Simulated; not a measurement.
## TlF: do energies and stresses tell the same story?

These are results of DFT r2SCAN, scalar-relativistic, plane waves, PAW, not measurements.

Settings: cutoff 500 eV, Γ-centred mesh 10×10×10 on the computed 2-atom cell, Gaussian smearing of 0.02 eV; no spin polarisation.

Relaxed cell: Fm-3m, a = 5.565 Å, b = 5.565 Å, c = 5.565 Å, α = 90.00°, β = 90.00°, γ = 90.00°, 2 atoms in the primitive cell. Whether it is the stable form of this composition wasn't checked.

Energies at zero smearing and pressures from the stress tensor, at volumes with shape and atoms relaxed:
| V (Å³/atom) | E − E(first) (meV/atom) | P (GPa) |
| --- | --- | --- |
| 20.255 | 0.00 | 2.85 |
| 20.901 | -8.28 | 1.30 |
| 21.548 | -10.87 | 0.02 |
| 22.194 | -8.72 | -1.05 |
| 22.841 | -2.61 | -1.95 |

Task: Check P = −dE/dV between neighbouring volumes, and get the bulk modulus from the pressures alone.

Result: With 1 eV/Å³ = 160.2 GPa:
| middle V (Å³/atom) | −ΔE/ΔV (GPa) | mean P (GPa) |
| --- | --- | --- |
| 20.578 | 2.052 | 2.077 |
| 21.225 | 0.644 | 0.661 |
| 21.871 | -0.534 | -0.519 |
| 22.517 | -1.515 | -1.501 |

The two differ by 0.03 GPa at most. The mean of two end pressures misses the average over a step by about ΔV² P″/12, up to 0.02 GPa here; with that taken off 0.00 GPa remains. Around V = 21.548 Å³/atom, the two neighbours give B = −V ΔP/ΔV = 21.548 × 2.36 / 1.293 = 39.3 GPa, against B0 = 39.0 GPa from the Birch–Murnaghan fit of the energies.

Spin–orbit coupling is left out, which can shift energies with elements as heavy as these.

Wall time of the runs with 2 atoms in the input, where recorded: r2SCAN fixed-volume relaxation (4 runs), 15 to 16 s each; r2SCAN single point, 31 s; r2SCAN cell relaxation, 40 s. They ran on one thread (processor not recorded). The times give a sense of scale, and aren't a controlled comparison. The program was a development build.
